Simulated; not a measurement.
Density of states of Zr2SN2 (P-3m1, a = 3.618 Å, b = 3.618 Å, c = 6.439 Å, α = 90.00°, β = 90.00°, γ = 120.00°), in states per eV and primitive cell, averaged over bins of 0.4 eV. Method: DFT r2SCAN, scalar-relativistic, plane waves, PAW.

Cutoff 500 eV; k points 9×9×4 on the computed 5-atom cell (Γ-centred); Gaussian smearing, width 0.02 eV; no spin polarisation.

The cell is relaxed at this level. The states (both spins) are summed by tetrahedra on a 14×14×6 mesh at the self-consistent density. Energies are bin centres; the table starts no lower than −8 eV and ends at 6 eV, or lower where the solved bands end.

The gap is 0.89 eV at this level, with the zero inside it.

```tsv
E − E_F (eV)	total	Zr 4d	N 2p	S 3p	Zr 5s
-6.25	0.47	0.13	0.17	0.12	0.04
-5.85	2.83	0.78	1.09	0.67	0.20
-5.45	1.81	0.49	0.68	0.48	0.10
-5.05	5.65	1.66	2.37	1.33	0.10
-4.65	6.08	1.87	2.68	1.25	0.09
-4.25	4.32	1.40	2.09	0.67	0.04
-3.85	3.62	0.85	1.84	0.69	0.10
-3.45	2.36	0.45	1.11	0.64	0.07
-3.05	3.50	0.68	1.49	1.18	0.05
-2.65	4.41	0.76	1.75	1.73	0.05
-2.25	3.89	0.61	1.77	1.38	0.03
-1.85	3.57	0.45	1.97	1.01	0.03
-1.45	1.78	0.19	0.91	0.62	0.01
-1.05	0.63	0.05	0.35	0.21	0.00
-0.65	0.11	0.01	0.07	0.03	0.00
-0.25	0.00	0.00	0.00	0.00	0.00
0.15	0.00	0.00	0.00	0.00	0.00
0.55	0.06	0.05	0.00	0.00	0.00
0.95	0.30	0.26	0.03	0.00	0.00
1.35	0.54	0.45	0.06	0.01	0.00
1.75	1.05	0.89	0.10	0.01	0.01
2.15	4.43	3.80	0.30	0.07	0.06
2.55	3.71	2.97	0.32	0.08	0.10
2.95	4.79	3.78	0.35	0.13	0.15
3.35	4.88	3.66	0.41	0.22	0.13
3.75	3.75	2.64	0.36	0.17	0.08
4.15	3.05	1.88	0.39	0.10	0.09
4.55	2.66	1.68	0.34	0.07	0.06
4.95	3.63	2.35	0.51	0.09	0.05
5.35	3.92	2.41	0.56	0.23	0.14
5.75	5.08	2.98	0.81	0.45	0.19
```

The columns after the total are the main Löwdin projections on the occupied valence shells of the potentials; 4 others are left out. The rest of the total lies in those, in shells that are empty in the free atom, which aren't projected, and between the atoms.

Run times: 4 timed runs behind this (inputs of 2 to 32 atoms) took 20 to 43 s of wall time each, on 1 to 10 threads of Intel Xeon Platinum 8259CL (Skylake/Cascade Lake), where recorded. Among them: r2SCAN single point, 43 s on one thread. Launch command of the longest: `dft run input.yaml --threads 1 --pin off --max-ram 2560MiB --backend cpu --events-out ev --progress --plain --runs-dir out`. Some hosts were shared with other jobs. The program was a development build.
